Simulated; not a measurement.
# Computed properties of TiRh₃

```xyz
4
Lattice="3.8220 0.0000 0.0000 0.0000 3.8220 0.0000 0.0000 0.0000 3.8220" Properties=species:S:1:pos:R:3 pbc="T T T"
Ti    0.0000    0.0000    0.0000
Rh    0.0000    1.9110    1.9110
Rh    1.9110    0.0000    1.9110
Rh    1.9110    1.9110    0.0000
```

Atoms are numbered in the order listed.

Conventional cell: a = 3.822 Å, b = 3.822 Å, c = 3.822 Å, α = 90.00°, β = 90.00°, γ = 90.00°. Around Ti (atom 1) lie 12 Rh at 2.70 Å. Rh (atom 2) is surrounded by 4 Ti at 2.70 Å and 8 Rh at 2.70 Å.

The cell comes from COD entry 1537861, which wasn't checked; take it as a given geometry.

Spin polarisation is left out, and whether a magnetic state lies lower isn't shown here.

Methods: DFT, PBE, all-electron LAPW, scalar-relativistic; DFT, PBE, PAW with the program's default frozen-core files, scalar-relativistic.

For LAPW: a Γ-centred 9×9×9 k mesh, Fermi–Dirac smearing of 0.08 eV, basis error target 1 meV/atom, no spin polarisation. PAW takes a cutoff of 420 eV at this cell. The runs share mesh, smearing and spin set-up. Values come from LAPW unless marked.

| Quantity | Value |
| --- | --- |
| Bader charges (from the PAW run) | Ti1 +1.46, Rh2 -0.49 e |
| Pressure at this cell | 5.11 GPa |
| Volume per atom | 13.96 Å³ |

Question: Predict this quantity. Löwdin charges (with 0.37 e of the cell spilling out of the atomic basis, so their sizes and signs hang on that basis).

Answer: Ti1 0.42, Rh2 -0.02 e.

Question: Band gap: what does the calculation give?

Answer: none: with an odd electron count and no spin polarisation the bands can't all be full, a metal in this set-up (spin order or a larger cell could open a gap).

Question: Give the computed value. Density of states at the Fermi level (0.2 eV bin).

Answer: 3.56 states/eV per cell.

Of two timed runs behind this (inputs of 4 atoms), the shorter needed 18 s of wall time and the longer 41 s, on one thread (processor not recorded). The program was a development build.
